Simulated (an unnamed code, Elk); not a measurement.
Core levels of LaZn

```yaml
crystal:
  lattice:
    - [3.75000, 0.00000, 0.00000]
    - [0.00000, 3.75000, 0.00000]
    - [0.00000, 0.00000, 3.75000]
  atoms:
    - { symbol: La, position: [0.50000, 0.50000, 0.50000] }
    - { symbol: Zn, position: [0.00000, 0.00000, 0.00000] }
```

Atom numbers follow the list: La1, Zn2.

The cell is COD entry 9008827, as deposited and not checked against the literature; nothing was relaxed.

These are results of DFT, PBE, all-electron APW+lo, Dirac cores, scalar-relativistic bands in Elk 11.2.3 with local patches, not measurements.

Sampling and basis: a Γ-centred 8×8×8 k mesh, Fermi–Dirac smearing of 0.0272 eV, R·Kmax = 8 on the mean sphere radius, lmax = 10, no spin polarisation; local orbitals for empty d or f shells were added to the species files; the unnamed code's LAPW agrees with Elk's plain run of this crystal in finding no gap (where the two part, Elk's levels and gaps are left out).

Levels are Kohn–Sham eigenvalues in eV below the Fermi level. Cores are solved by the Dirac equation on point nuclei, without Breit or QED terms; the bands are scalar-relativistic. These are initial-state values: measured binding energies are usually larger (except deep s levels of the heaviest atoms), while splittings and shifts carry over better.

La1 (sphere radius 2.80 bohr, 54.60 e inside): 1s 38713.5, 2s 6154.8, 2p1/2 5803.9, 2p3/2 5390.8, 3s 1311.19, 3p1/2 1163.35, 3p3/2 1082.83, 3d3/2 824.02, 3d5/2 806.79, 4s 259.53, 4p1/2 205.14, 4p3/2 188.03, 4d3/2 98.91, 4d5/2 95.95
Zn2 (sphere radius 2.40 bohr, 28.89 e inside): 1s 9520.2, 2s 1154.80, 2p1/2 1016.57, 2p3/2 992.70, 3s 125.91

(1) What are the spin–orbit splittings of the core shells of La1?

Answers

(1) 2p 413.1 eV, 3p 80.5 eV, 3d 17.2 eV, 4p 17.1 eV, 4d 3.0 eV.

Wall time of the runs with 2 atoms in the input: unnamed code, 27 s on one thread of Intel Xeon Platinum 8259CL (Skylake/Cascade Lake). The times give a sense of scale. The hosts were shared, so the times are rough. The unnamed code was a development build.
